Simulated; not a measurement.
**K$_{3}$BrO: what symmetry allows forces and stress to be**

```
K Br O
1.0
     5.19509   -0.12727    0.12727
    -0.12727    5.47355    0.20761
     0.12727    0.20761    5.47355
K Br O
3 1 1
Direct
  0.00168 0.98656 0.50266
  0.99832 0.50266 0.98656
  0.50000 0.99584 0.99584
  0.50000 0.50479 0.50479
  0.00000 0.01016 0.01016
```

Method: DFT PBE, scalar-relativistic, plane waves, PAW.

Plane waves to 420 eV, a k mesh through Γ of 6×6×6 on the computed 5-atom cell and Gaussian smearing (0.02 eV); no spin polarisation.

This distorted cell has space group C2, with 2 operations.

Q: Without a calculation: in which directions can each atom feel a force?

A: A force must be left unchanged by every operation that keeps its atom in place, so it lies in the space that those operations leave fixed. Atoms that the group maps onto each other feel forces of one size.
```
atom site symmetry operations at the site equivalent to atom allowed force (Cartesian)
  K1              1                       1                   1              any direction
  K2              1                       1                   1              any direction
  K3              2                       2                   3   along (0.00, 0.71, 0.71)
 Br4              2                       2                   4   along (0.00, 0.71, 0.71)
  O5              2                       2                   5   along (0.00, 0.71, 0.71)
```

That leaves 6 independent force components of 15, tied by 1 condition that the forces sum to zero, so 5 remain. A relaxation in this cell that keeps the symmetry moves the atoms in these directions alone.

Q: And the stress tensor?

A: It must be invariant under the point group, which leaves 4 independent components: yy = zz. Further linear relations between components hold in this frame.

Q: Do the computed values obey this?

A: Yes. Forces (eV/Å):
```
K1   0.000  0.088 -0.075
K2   0.000 -0.075  0.088
K3   0.000  0.034  0.034
Br4  0.000  0.033  0.033
O5   0.000 -0.080 -0.080
```

Stress (GPa, compression positive, xx yy zz yz xz xy): 0.09 -1.37 -1.37 -0.79 -0.48 0.48. The program imposes the same operations on density, forces and stress, so this confirms the analysis and is no independent test of the calculation.

Cost: the PBE single point behind this (5 atoms in its input) took 23 s of wall time on one thread (processor not recorded). The program was a development build.
